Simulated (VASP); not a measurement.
Set up this calculation in VASP 6.6.1, as the native input.

| Item | Value |
| --- | --- |
| Task | Born charges and dielectric tensor |
| Functional | LDA |
| Potentials or basis | VASP PAW LDA potentials, release 64 (In_d, P) |
| Cutoff | 600 eV |
| k mesh | 12 × 12 × 6 |
| Occupations | gaussian, width 0.02 eV |
| Spin | no spin polarisation |
| Further INCAR settings | ALGO = Normal; EDIFF = 1e-08; IBRION = 8; NSW = 1 |

The structure of InP lies in POSCAR:

```
InP
1.0
    4.1681106500      0.0000000000      0.0000000000
   -2.0840553300      3.6096897100      0.0000000000
    0.0000000000      0.0000000000      6.8399900700
In P
2 2
Direct
    0.6666666700      0.3333333300      0.5001962500
    0.3333333300      0.6666666700      0.0001962500
    0.6666666700      0.3333333300      0.8748047500
    0.3333333300      0.6666666700      0.3748047500
```

Measurements of this composition are mostly on another form, of space group No. 216.

One way to write it, as run:

INCAR

```
SYSTEM = InP
ALGO     = Normal         ! electronic algorithm
EDIFF    = 1E-8           ! SCF threshold, eV
ENCUT    = 600            ! plane-wave cutoff, eV
GGA      = CA             ! functional
IBRION   = 8              ! ionic algorithm
ISIF     = 2              ! what is computed and relaxed
ISMEAR   = 0              ! smearing method
LASPH    = .True.         ! aspherical terms in the spheres
LCHARG   = .False.        ! write CHGCAR
LEPSILON = .True.         ! dielectric tensor by DFPT
LREAL    = .False.        ! projectors in reciprocal space
LWAVE    = .False.        ! write WAVECAR
NELM     = 100            ! most SCF steps
NSW      = 1              ! ionic steps
PREC     = Accurate       ! precision mode
SIGMA    = 0.02           ! smearing width, eV
```

KPOINTS

```
k-points
0
Gamma
  12 12 6
  0 0 0
```

Potentials or basis: VASP PAW LDA potentials, release 64 (In_d, P).

The run is started by

```console
$ cat potpaw_LDA.64/In_d/POTCAR potpaw_LDA.64/P/POTCAR > POTCAR
$ mpirun -np 1 vasp_std > vasp.out
```

It gave:

```json
{
  "Band gap on the k mesh": "0.45 eV, direct",
  "Electronic dielectric tensor (diagonal)": "14.71, 14.71, 13.69",
  "Born charges (mean of the diagonal)": "In +2.47; P -2.47 e",
  "Highest phonon frequency at Γ, LO-TO splitting left out": "318 cm⁻¹"
}
```

Caveat: the gap is small at this level, which inflates the dielectric constant; spin-orbit coupling is left out, which moves the levels of the heavy elements.

It took 96 min on 1 thread of Intel(R) Xeon(R) Platinum 8488C (Sapphire Rapids), with other jobs on the host, peak memory 2.3 GiB.
